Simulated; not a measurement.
**Response of InP to small distortions**

```
In P
1.0
     0.00000    2.93050    2.93050
     2.93050    0.00000    2.93050
     2.93050    2.93050    0.00000
In P
1 1
Cartesian
  0.0000 0.0000 0.0000
  4.3957 4.3957 4.3957
```

Atoms are numbered in the order listed.

Conventional cell: a = 5.861 Å, b = 5.861 Å, c = 5.861 Å, α = 90.00°, β = 90.00°, γ = 90.00°. In (atom 1) has 4 P at 2.54 Å as nearest neighbours. P (atom 2) has 4 In at 2.54 Å as nearest neighbours.

The cell is COD entry 1010146, as deposited and not checked against the literature; nothing was relaxed. It is an old determination, and later ones may differ.

Spin–orbit coupling is left out, though it moves levels of the heavy atoms by tenths of an eV or more.

Level of theory: DFT, PBE, PAW with the program's default frozen-core files, scalar-relativistic.

Numerical set-up: a Γ-centred 11×11×11 k mesh, Fermi–Dirac smearing of 0.03 eV, cutoff 420 eV, no spin polarisation.

The unchanged cell is at 3.34 GPa.

x, y and z are the Cartesian axes of the cell as listed; fractional coordinates follow a strain, and an engineering shear is twice the off-diagonal strain component.

Vzz stands for the principal value of largest size of the field-gradient tensor, whatever its axis.

Spin–orbit coupling is left out, which moves gradients at and beside heavy atoms by some per cent and at worst by a factor of two.

Task: One change gave: energy change +4.4 meV/atom; stress change (xx, yy, zz, yz, xz, xy) 0.59, 0.59, -1.34, 0.00, 0.00, 0.00 GPa, compression positive; Vzz in 10²¹ V/m²: In1 0 → -1.72 (η = 0.00), P2 0 → 0.61 (η = 0.00); gap on the k mesh 0.72 → 0.63 eV. Which change was it?
A. z strained by +3 % at fixed volume
B. atom 1 (In) moved by (0.0289, 0.0289, 0.0289) Å
C. equal xy, yz and zx engineering shear strains of -1.5 %

Result: A. For equal xy, yz and zx engineering shear strains of -1.5 %: energy change +4.0 meV/atom; stress change (xx, yy, zz, yz, xz, xy) 0.07, 0.07, 0.07, 1.13, 1.13, 1.13 GPa, compression positive; change of the force on P2 (-0.143, -0.143, -0.143) eV/Å; Vzz in 10²¹ V/m²: In1 0 → -2.29 (η = 0.00), P2 0 → -0.49 (η = 0.00); gap on the k mesh 0.72 → 0.67 eV. For atom 1 (In) moved by (0.0289, 0.0289, 0.0289) Å: energy change +4.9 meV/atom; stress change (xx, yy, zz, yz, xz, xy) 0.06, 0.06, 0.06, -0.75, -0.75, -0.75 GPa, compression positive; change of the force on In1 (-0.218, -0.218, -0.218) eV/Å; Vzz in 10²¹ V/m²: In1 0 → 3.05 (η = 0.00), P2 0 → -0.31 (η = 0.00); gap on the k mesh 0.72 → 0.62 eV.

Task: What force constant does this one finite step give for In1 along its displacement (all its periodic images move with it)?

Result: k = −ΔF·u/|u|² = 7.54 eV/Å², so the force pulls the atom back.

Timing: 4 timed runs behind this (inputs of 2 atoms) took 9.4 to 34 s of wall time each, on one thread of Arm Neoverse V2 (where recorded). Launch command: `dft run input.yaml --threads 1 --pin off --max-ram 2048MiB --backend cpu --events-out ev --progress --plain --runs-dir out`. Some hosts were shared with other jobs. The program was a development build.
